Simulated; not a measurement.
# EuS (P1): convergence with k mesh

Aim: find how far k mesh must go before the results for EuS settle, at LDA+U. This setting moves, with any that are tied to it; all else stays.

Program: an electronic-structure code. These are calculated values, not measurements. Logs are shortened: lines on timing, memory, paths and dates and some standing lists are left out, and cuts for length are marked.

## (1) The cell of the first run

The typed cell holds 2 atoms: a = 4.212 Å, b = 4.212 Å, c = 4.212 Å, α = 60.00°, β = 60.00°, γ = 60.00°.

The cell isn't the ideal one: atoms moved at random, drawn with an rms of 0.05 Å.

## (2) With k mesh 3 × 3 × 3

input.yaml reads:

```yaml
crystal:
  lattice:
    - [0.0, 2.9785, 2.9785]
    - [2.9785, 0.0, 2.9785]
    - [2.9785, 2.9785, 0.0]
  atoms:
    - { symbol: Eu, position: [0.006314, 0.000766, 0.003681], spin: 7.0 }
    - { symbol: S, position: [0.509381, 0.488354, 0.505072] }
hamiltonian:
  xc: lda
  pseudopotentials: { kind: paw }
  hubbard: { sites: [{ species: Eu, l: f, u_eff: 4.0 }] }
magnetization:
  spin_polarized: true
kpoints:
  mp_grid: { grid: [3, 3, 3] }
scf:
  occupations: { method: gaussian, width: 0.1 }
output:
  forces: true
  stress: true
  eigenvalues: true
```

Potentials or basis: built-in PAW.

On the command line:

```
dft run input.yaml --threads 2 --pin off --max-ram 5632MiB --backend cpu --events-out ev --progress --plain --runs-dir out
```

Log:

```text
Warning: RAYON_NUM_THREADS=2 ignored (pool sized by the plan → 2); use --threads N
Eu: projections on atomic orbitals take those of the free atom [Kr 4d10] 4f7 5s2 5p6 5d0 6s2, of charge +0.00 (hamiltonian.pseudopotentials.projection_atoms); the dataset's partial waves leave at most 1.0e-3 of an orbital's norm unspanned inside its sphere
S: projections on atomic orbitals take those of the free atom [Ne] 3s2 3p4, of charge +0.00 (hamiltonian.pseudopotentials.projection_atoms); the dataset's partial waves leave at most 1.6e-7 of an orbital's norm unspanned inside its sphere
Engine: dft, aarch64-unknown-linux-gnu
Pseudopotentials: kind: paw
Pseudopotential: Eu, paw, valence charge 17, recommended cutoff 420 eV (normal), Eu.paw
Pseudopotential: S, paw, valence charge 6, recommended cutoff 420 eV (normal), S.paw
Functional definition: SPW92
  exchange = slater_x
  correlation = pw_c
Crystal: 2 atoms, lattice volume = 52.847 Å³
Basis set: ecut = 420 eV, 1037 PW (Γ)
Bands: 22, of which v1, the nominal top of the filled ones, is band 12 counted from 1 (11 counted from 0)
Symmetry: 1 space group operations
Space group: P1 (ITA 1), of the structure as read, at distance tolerance 3.8e-5 Å
Magnetic group: BNS 1.1 (UNI 1), of the structure as read, at distance tolerance 3.8e-5 Å
k-points: 14 of 27 (time reversal used)
Non-local potential: Eu, projectors of the file, l = 0: 3, l = 1: 2, l = 2: 2, l = 3: 3
Non-local potential: S, projectors of the file, l = 0: 2, l = 1: 2, l = 2: 2
PAW form: soft (Blöchl's): semilocal exchange-correlation on the pseudo side does not see the compensation charge
PAW frozen core: Eu, regenerated for the run's functional, and the local potential with it (the file was generated under x = pbe(κ = 0.804, μ = 0.2195149727645171), c = pbe(β = 0.06672455060314922))
PAW frozen core: S, regenerated for the run's functional, and the local potential with it (the file was generated under x = pbe(κ = 0.804, μ = 0.2195149727645171), c = pbe(β = 0.06672455060314922))
PAW one-centre angular grid: Eu, 590 points (default); XC on 64 Gauss nodes
PAW one-centre angular grid: S, 110 points (default); XC on 64 Gauss nodes
Initial density: superposition of atomic densities (chi_scale 0.1, normalization cell)
Initial wavefunctions: pseudopotential atomic-orbital guess
Functional: x = slater, c = lda
SCF iter   1: F=—  HF=-9438.041461 eV  |F-HF|=—  |Δ(HF+E_count)|=         —  Δρ=4.56e-2 (↑4.56e-2 ↓3.43e-2)  dr2=1.53e0  dr2_m=4.34e-1  M=6.997 μB ∫|m|=7.065 μB  β_m=0.30  ethr=3.10e-3  ⟨swp⟩=5.6  Hψ=3053  notcnv=0  defer=5
preconditioner: auto → none  [insulator: Δε(μ)=0.410 eV  Ē_g=13.814 eV  σ=0.100 eV  W_gap=0.98  n_scr=14 (ndim 8)  ℏωp=23.4 eV  f_vac=0.000  D(μ)=0.16/eV (n_scr^D=0)  ε∞_Penn≈3.9]
SCF iter   2: F=—  HF=-9438.321387 eV  |F-HF|=—  |Δ(HF+E_count)|=   2.80e-1  Δρ=2.43e-2 (↑2.43e-2 ↓2.05e-2)  dr2=2.17e-1  dr2_m=1.89e-1  M=7.000 μB ∫|m|=7.093 μB  β_m=0.40  ethr=3.10e-3  ⟨swp⟩=3.2  Hψ=1502  notcnv=0
SCF iter   3: F=—  HF=-9438.878599 eV  |F-HF|=—  |Δ(HF+E_count)|=   5.57e-1  Δρ=1.28e-2 (↑1.28e-2 ↓8.54e-3)  dr2=4.34e-2  dr2_m=4.31e-2  M=7.000 μB ∫|m|=7.120 μB  β_m=0.57  ethr=9.43e-4  ⟨swp⟩=2.4  Hψ=1154  notcnv=0
SCF iter   4: F=—  HF=-9439.188876 eV  |F-HF|=—  |Δ(HF+E_count)|=   3.10e-1  Δρ=8.16e-3 (↑8.16e-3 ↓2.12e-3)  dr2=2.44e-2  dr2_m=9.99e-3  M=7.000 μB ∫|m|=7.125 μB  β_m=0.78  ethr=1.89e-4  ⟨swp⟩=2.5  Hψ=1290  notcnv=0
SCF iter   5: F=—  HF=-9439.262008 eV  |F-HF|=—  |Δ(HF+E_count)|=   7.31e-2  Δρ=7.35e-3 (↑7.35e-3 ↓1.41e-3)  dr2=3.06e-2  dr2_m=6.76e-3  M=7.000 μB ∫|m|=7.117 μB  β_m=0.83  ethr=1.06e-4  ⟨swp⟩=2.0  Hψ=1220  notcnv=0
[... 13 lines left out ...]
SCF iter   5: F=—  HF=-9439.272604 eV  |F-HF|=—  |Δ(HF+E_count)|=   1.95e-8  Δρ=1.24e-5 (↑1.24e-5 ↓6.12e-6)  dr2=2.30e-8  dr2_m=2.96e-8  M=7.000 μB ∫|m|=7.102 μB  β_m=0.68  ethr=6.04e-10  ⟨swp⟩=2.0  Hψ=690  notcnv=0
SCF iter   6: F=-9439.272604 eV  HF=-9439.272604 eV  |F-HF|=5.86e-9  |Δ(HF+E_count)|=   1.50e-8  Δρ=3.70e-6 (↑3.70e-6 ↓2.70e-7)  dr2=8.16e-9  dr2_m=1.54e-9  M=7.000 μB ∫|m|=7.102 μB  ethr=1.00e-10  ⟨swp⟩=3.9  Hψ=2499  notcnv=0
SCF 1 converged in 6 iterations: F = -9439.272604 eV  dr2 = 8.16e-9
SCF converged after 15 iterations (9 of them in the search for the orbital order of the open f shells)
Magnetization: 7.0000 μB (15.0000 up, 8.0000 down)
Absolute magnetization: 7.1021 μB (∫|ρ↑−ρ↓|, with the PAW one-centre terms)
Spin contamination: 0.0070 ħ² per cell (⟨S²⟩ above its minimum at these occupations)
Per-site moments (μB) at R_I (Å): [(6.835327947515532, 1.2151570934085416), (-0.04652175324642299, 1.2151570934085416)]
Free energy (F): -9439.272604 eV
Harris-Foulkes:  -9439.272604 eV  (|F-HF|=5.86e-9)
Internal energy: -9439.272565 eV  (E = F + TS)
E sigma→0 (E₀):  -9439.272584 eV
Entropy (-TS):   -0.000039 eV (-0.020 meV/atom)
Fermi energy:    9.417298 eV
--- Per-component energies (eV) ---
  E_band       = -19.208632
  E_kinetic    = 458.567211
  E_local      = -2172.063337  (includes V_loc(G=0)·N_el)
  E_nonlocal   = 515.093212
  E_hartree    = 860.379716
  E_xc         = -271.941086
  E_vxc        = -290.257370  (∫ρ·V_xc dr)
  E_hubbard    = 0.121922  (on-site DFT+U / exact-exchange correction)
  E_vhub       = -13.701434  (the Hubbard potential's part of the band-sum identity)
  E_paw        = -6761.191653  (= ΣΔE_a)
  E_vpaw       = -237.611466  (= ΣTr[D̂ρ^β])
  E_aug_tail   = 0.000001  (compensation charges beyond the density's cutoff)
  E_ewald      = -2069.526636
  E_core_change = 1.288086  (= ΣΔE_core)
  E_smearing   = -0.000039  (= −TS)
  E_closure    = 0.000000  (closes the sum)
  Σ components = -9439.272604   (vs F -9439.272604, Δ=0.00e0)
--- Forces (eV/Å), atoms counted from 1 ---
  atom   1  Eu    -0.03317479     0.01315673    -0.02794474
  atom   2  S      0.03314913    -0.01314550     0.02792268
  max |Σ_I F_I| component: 2.57e-5 eV/Å
--- Stress (GPa, compression-positive) ---
       -3.912670       0.002529      -0.005297
        0.002529      -3.968428       0.002146
       -0.005297       0.002146      -3.931393
  P = ⅓ Tr σ = -3.9375 GPa (-39.375 kbar)
--- Band table (eV; the first three rows and the last of 28) ---
  k-point 0 ↑: bands = ["-30.9067", "-9.7017", "-9.7013", "-9.7012", "-3.3053", "7.0194", "7.0199", "7.0204", "8.3544", "8.5303", "8.5304", "8.5305", "9.1905", "9.1919", "9.1922", "10.8308", "11.1516", "11.1571", "11.1636", "12.0557", "12.0605", "17.5208"]
  k-point 1 ↑: bands = ["-30.8963", "-9.9774", "-9.7216", "-9.7214", "-2.6652", "5.1869", "6.4365", "6.4389", "8.3732", "8.4110", "8.4116", "8.5344", "8.5624", "8.5649", "8.5734", "11.9185", "12.8294", "12.8314", "13.8221", "14.9665", "14.9737", "17.9719"]
  k-point 2 ↑: bands = ["-30.8964", "-9.9772", "-9.7214", "-9.7213", "-2.6659", "5.1875", "6.4343", "6.4349", "8.3736", "8.4113", "8.4116", "8.5343", "8.5644", "8.5646", "8.5710", "11.9259", "12.8334", "12.8344", "13.8283", "14.9642", "14.9661", "17.9651"]
  k-point 13 ↓: bands = ["-27.9358", "-7.8205", "-7.7140", "-7.5414", "-2.5531", "5.7587", "6.5255", "6.6080", "11.9431", "13.5631", "14.4966", "14.5074", "16.2466", "16.2851", "16.9005", "16.9342", "16.9391", "16.9587", "16.9694", "17.0075", "17.2302", "18.8284"]
Occupation matrices written to <dir>
```

It took 4.5 s on 2 threads of Arm Neoverse V2, shared host; peak memory 0.35 GiB.

What came out:

- Free energy: -9439.2726 eV
- Pressure: -3.9 GPa
- Largest force: 0.045 eV/Å
- Band gap on the k mesh: 0.46 eV, indirect (least direct gap 0.77 eV)
- Net moment: 7.00 μB per cell
- Absolute moment: 7.10 μB per cell
- Site moments: Eu +6.84; S -0.05 μB

## (3) With k mesh 4 × 4 × 4

Changes to input.yaml since step 2:

```diff
@@ -15,3 +15,3 @@
 kpoints:
-  mp_grid: { grid: [3, 3, 3] }
+  mp_grid: { grid: [4, 4, 4] }
 scf:
```

Potentials or basis: built-in PAW.

On the command line:

```
dft run input.yaml --threads 2 --pin off --max-ram 5632MiB --backend cpu --events-out ev --progress --plain --runs-dir out
```

Wall time 8.5 s (2 threads of Arm Neoverse V2, shared host); peak memory 0.38 GiB.

Results:

```yaml
Free_energy: -9439.3363 eV
Pressure: -4.6 GPa
Largest_force: 0.087 eV/Å
Band_gap_on_the_k_mesh: 0.08 eV, indirect (least direct gap 0.38 eV)
Net_moment: 7.00 μB per cell
Absolute_moment: 7.12 μB per cell
Site_moments: Eu +6.83; S -0.06 μB
```

## (4) With k mesh 5 × 5 × 5

Changes to input.yaml since step 3:

```diff
@@ -15,3 +15,3 @@
 kpoints:
-  mp_grid: { grid: [4, 4, 4] }
+  mp_grid: { grid: [5, 5, 5] }
 scf:
```

On the command line:

```
dft run input.yaml --threads 2 --pin off --max-ram 5632MiB --backend cpu --events-out ev --progress --plain --runs-dir out
```

Wall time 14 s (2 threads of Arm Neoverse V2, shared host); peak memory 0.42 GiB.

Results:

- Free energy: -9439.3493 eV
- Pressure: -4.6 GPa
- Largest force: 0.094 eV/Å
- Band gap on the k mesh: 0.24 eV, indirect (least direct gap 0.54 eV)
- Net moment: 7.00 μB per cell
- Absolute moment: 7.12 μB per cell
- Site moments: Eu +6.83; S -0.05 μB

## (5) With k mesh 6 × 6 × 6

Changes to input.yaml since step 4:

```diff
@@ -15,3 +15,3 @@
 kpoints:
-  mp_grid: { grid: [5, 5, 5] }
+  mp_grid: { grid: [6, 6, 6] }
 scf:
```

On the command line:

```
dft run input.yaml --threads 2 --pin off --max-ram 5632MiB --backend cpu --events-out ev --progress --plain --runs-dir out
```

It took 25 s on 2 threads of Arm Neoverse V2, shared host; peak memory 0.53 GiB.

What came out:

| Quantity | Value |
| --- | --- |
| Free energy | -9439.3536 eV |
| Pressure | -4.7 GPa |
| Largest force | 0.100 eV/Å |
| Band gap on the k mesh | 0.09 eV, indirect (least direct gap 0.38 eV) |
| Net moment | 7.00 μB per cell |
| Absolute moment | 7.12 μB per cell |
| Site moments | Eu +6.83; S -0.06 μB |

## (6) With k mesh 7 × 7 × 7

Changes to input.yaml since step 5:

```diff
@@ -15,3 +15,3 @@
 kpoints:
-  mp_grid: { grid: [6, 6, 6] }
+  mp_grid: { grid: [7, 7, 7] }
 scf:
```

Potentials or basis: built-in PAW.

On the command line:

```
dft run input.yaml --threads 2 --pin off --max-ram 5632MiB --backend cpu --events-out ev --progress --plain --runs-dir out
```

Wall time 39 s (2 threads of Arm Neoverse V2, shared host); peak memory 0.66 GiB.

Results (log left out):

| Property | Result |
| --- | --- |
| Free energy | -9439.3546 eV |
| Pressure | -4.7 GPa |
| Largest force | 0.101 eV/Å |
| Band gap on the k mesh | 0.17 eV, indirect (least direct gap 0.46 eV) |
| Net moment | 7.00 μB per cell |
| Absolute moment | 7.12 μB per cell |
| Site moments | Eu +6.83; S -0.06 μB |

## (7) With k mesh 9 × 9 × 9

Changes to input.yaml since step 6:

```diff
@@ -15,3 +15,3 @@
 kpoints:
-  mp_grid: { grid: [7, 7, 7] }
+  mp_grid: { grid: [9, 9, 9] }
 scf:
```

On the command line:

```
dft run input.yaml --threads 2 --pin off --max-ram 5632MiB --backend cpu --events-out ev --progress --plain --runs-dir out
```

Wall time 77 s (2 threads of Arm Neoverse V2, shared host); peak memory 1.1 GiB.

The run converged. Its results:

```yaml
Free_energy: -9439.3554 eV
Pressure: -4.7 GPa
Largest_force: 0.102 eV/Å
Band_gap_on_the_k_mesh: 0.14 eV, indirect (least direct gap 0.43 eV)
Net_moment: 7.00 μB per cell
Absolute_moment: 7.12 μB per cell
Site_moments: Eu +6.83; S -0.06 μB
```

## (8) With k mesh 11 × 11 × 11

Changes to input.yaml since step 7:

```diff
@@ -15,3 +15,3 @@
 kpoints:
-  mp_grid: { grid: [9, 9, 9] }
+  mp_grid: { grid: [11, 11, 11] }
 scf:
```

On the command line:

```
dft run input.yaml --threads 2 --pin off --max-ram 5632MiB --backend cpu --events-out ev --progress --plain --runs-dir out
```

Run time: 2.6 min. Hardware: 2 threads of Arm Neoverse V2, shared host; peak memory 1.7 GiB.

It converged, with:

| Property | Result |
| --- | --- |
| Free energy | -9439.3555 eV |
| Pressure | -4.7 GPa |
| Largest force | 0.103 eV/Å |
| Band gap on the k mesh | 0.12 eV, indirect (least direct gap 0.42 eV) |
| Net moment | 7.00 μB per cell |
| Absolute moment | 7.12 μB per cell |
| Site moments | Eu +6.83; S -0.06 μB |

## (9) With k mesh 13 × 13 × 13

Changes to input.yaml since step 8:

```diff
@@ -15,3 +15,3 @@
 kpoints:
-  mp_grid: { grid: [11, 11, 11] }
+  mp_grid: { grid: [13, 13, 13] }
 scf:
```

Potentials or basis: built-in PAW.

On the command line:

```
dft run input.yaml --threads 2 --pin off --max-ram 5632MiB --backend cpu --events-out ev --progress --plain --runs-dir out
```

Wall time 4.5 min (2 threads of Arm Neoverse V2, shared host); peak memory 2.6 GiB.

It converged, with:

| Item | Value |
| --- | --- |
| Free energy | -9439.3556 eV |
| Pressure | -4.7 GPa |
| Largest force | 0.103 eV/Å |
| Band gap on the k mesh | 0.11 eV, indirect (least direct gap 0.41 eV) |
| Net moment | 7.00 μB per cell |
| Absolute moment | 7.12 μB per cell |
| Site moments | Eu +6.83; S -0.06 μB |

## (10) Result

```
      k mesh  energy less the tightest run, at zero smearing (meV/atom)  pressure (GPa)  largest force (eV/Å)  absolute moment (μB)  SCF cycles  CPU time (s)  peak memory (GiB)
   3 × 3 × 3                                                      41.47           -3.94                 0.045                  7.10          15           8.2               0.35
   4 × 4 × 4                                                      10.15           -4.63                 0.087                  7.12          14            16               0.38
   5 × 5 × 5                                                       3.21           -4.63                 0.094                  7.12          12            27               0.42
   6 × 6 × 6                                                       1.14           -4.73                 0.100                  7.12          14            48               0.53
   7 × 7 × 7                                                       0.52           -4.72                 0.101                  7.12          14            74               0.66
   9 × 9 × 9                                                       0.11           -4.74                 0.102                  7.12          13           150                1.1
11 × 11 × 11                                                       0.02           -4.74                 0.103                  7.12          14           300                1.7
13 × 13 × 13                                                       0.00           -4.74                 0.103                  7.12          14           520                2.6
```

Against the tightest run, the energy stays within 1 meV/atom from 7 × 7 × 7 on; the pressure stays within 0.1 GPa from 6 × 6 × 6 on; the largest force stays within 0.005 eV/Å from 6 × 6 × 6 on; the absolute moment stays within 0.02 μB from 4 × 4 × 4 on. Meshes of other sizes hit other points, so gaps and Fermi surfaces needn't settle smoothly. The tightest run that finished is the yardstick and may itself not be fully converged.

Caveats: the magnetic or orbital state may not be the lowest; odd divisions of the mesh miss points on the zone boundary, where band edges often lie, so the gap on the mesh can be too wide; spin-orbit coupling is left out, which moves the levels of the heavy elements; a cell with one magnetic atom can't hold antiferromagnetic order, which such compounds often take; the PAW data sets come from PBE, with cores solved anew for the run's functional, which leaves a small shift of forces and pressure.
